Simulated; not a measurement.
MgO: Ca on a Mg site

Level of theory: PBE, no spin polarisation, scalar-relativistic; plane waves to 420 eV (PAW set soft_2), k-mesh 2×2×2 shifted by half a step.

The relaxed host crystal (Kohn–Sham gap 4.46 eV):

```
Mg O
1.0
     0.00000    2.12679    2.12679
     2.12679    0.00000    2.12679
     2.12679    2.12679    0.00000
Mg O
1 1
Cartesian
  0.0000 0.0000 0.0000
  2.1268 2.1268 2.1268
```

Supercell of 32 atoms, rows of the matrix [[-1,3,-1],[3,-1,-1],[-1,-1,-1]] times the cell vectors; Ca on a Mg site at (0.000, 0.000, 0.000) in fractions of the cell above. Atoms are relaxed at the host's cell.

Q: How does the lattice relax around the defect, and where do the electrons go?

A: Distances from the Ca atom (Å), by shell of the perfect crystal:

```
shell  perfect crystal  relaxed, charge 0
  6 O             2.13               2.23
```

```tsv
charge	gap of the cell on the mesh (eV)	carriers
0	5.99	none in the bands
```

On this mesh the host's own supercell has a gap of 5.90 eV.

Formation energy of the neutral defect: 0.47 eV, taking atoms from and to the elements' standard states (no corrections for gases), so it belongs to those chemical potentials alone.

Caveats: semilocal functionals make gaps too small, which shifts levels too; small supercell, so energies and levels can be off by tenths of an eV; the atoms kept the symmetry of the start, so a distorted state could lie lower.

Calcium substitutes for magnesium as an isovalent cation: both give up their two valence s electrons to oxygen, so the neutral defect needs no compensating carrier, and none appears in the bands. The gap of 5.99 eV lies close to the host supercell's 5.90 eV, with no sign of a deep level at the sampled k-points. Both values exceed the primitive-cell gap of 4.46 eV because the shifted mesh misses Γ, where MgO has its direct gap, so the small difference between them doesn't establish a wider fundamental gap.

The main response is elastic. Ca²⁺ is larger than Mg²⁺ and pushes its oxygen neighbours from 2.13 to 2.23 Å, still short of the Ca–O distance in rock-salt CaO, so the ion remains compressed. Since CaO is more strongly bound than MgO relative to the elements, the positive formation energy of 0.47 eV probably reflects this misfit outweighing the chemical preference for Ca–O bonding. The solubility limit would have to be judged against CaO as the competing phase, not metallic calcium.

Time and hardware: 4 of the runs behind this (inputs of 2 to 32 atoms) took 0.62 to 7.4 s of wall time each, on 8 threads of Arm Neoverse V1. Among them: PBE cell relaxation (2 atoms), 1.8 s; PBE single point (32 atoms), 2.1 s; PBE relaxation (32 atoms), 7.4 s. Launch command: `dft run input.yaml --threads 8 --pin off --max-ram 16384MiB --backend cpu --events-out ev --progress --plain --runs-dir out`. This isn't a like-for-like benchmark. The machines were shared, and the program was a development build.
